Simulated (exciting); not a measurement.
# CsH under changes of volume

One of the cells (27.837 Å³/atom); the others are scaled copies at fixed shape and fractional positions:

```
CELL_PARAMETERS angstrom
3.81841 0.00000 0.00000
0.00000 3.81841 0.00000
0.00000 0.00000 3.81841
ATOMIC_POSITIONS crystal
Cs 0.00000 0.00000 0.00000
H 0.50000 0.50000 0.50000
```

The cell comes from a database or a generator and needn't be the stable form of this composition.

```yaml
Program: exciting sodium
Functional: PBE
Potentials_or_basis: all-electron LAPW+lo, shipped species files, valence relativity zora
rgkmax: 5
k_mesh: 7 × 7 × 7
Occupations: fermi-dirac, width 0.05 eV
Spin: no spin polarisation
```

| volume (Å³/atom) | energy over the lowest point (meV/atom) | gap on the mesh (eV) |
| --- | --- | --- |
| 26.166 | ? | ? |
| 26.723 | 5.08 | 3.20 |
| 27.280 | 2.40 | 3.14 |
| 27.837 | 0.62 | 3.08 |
| 28.393 | 0.00 | 3.03 |
| 28.950 | 0.66 | 2.97 |
| 29.507 | 1.36 | 2.93 |

Question: What does the run at 26.166 Å³/atom give?

Answer: Energy over the lowest point 8.79 meV/atom; gap on the mesh 3.21 eV.

Worked out: A Birch-Murnaghan fit of order 3 (a polynomial in V^(-2/3)) to the other rows has its minimum at 28.45 Å³/atom with B0 = V·E''(V) = 12.0 GPa (rough, since the energies scatter). It gives 9.55 meV/atom at 26.166 Å³/atom, against the run's 8.79. A straight line through the other rows of the gap, of slope -2.76 eV per unit of ln V, extrapolates to 3.25 eV, against the run's 3.21.

Energies are extrapolated to zero smearing.

Caveats: this treatment of relativity tilts energy against volume in heavier elements, by up to 2 % in the volume; spin-orbit coupling is left out, which moves the levels of the heavy elements; an odd mesh through Γ misses points on the zone boundary, where band edges often lie.

Timing: 7 timed runs behind this (PBE equation of state; inputs of 2 atoms) needed 2.4 to 3 min of wall time each (median 2.7 min), on one thread of Arm Neoverse V2. Launch command: `OMP_NUM_THREADS=1 exciting_smp`. The hosts were shared with other jobs, which can slow a run.
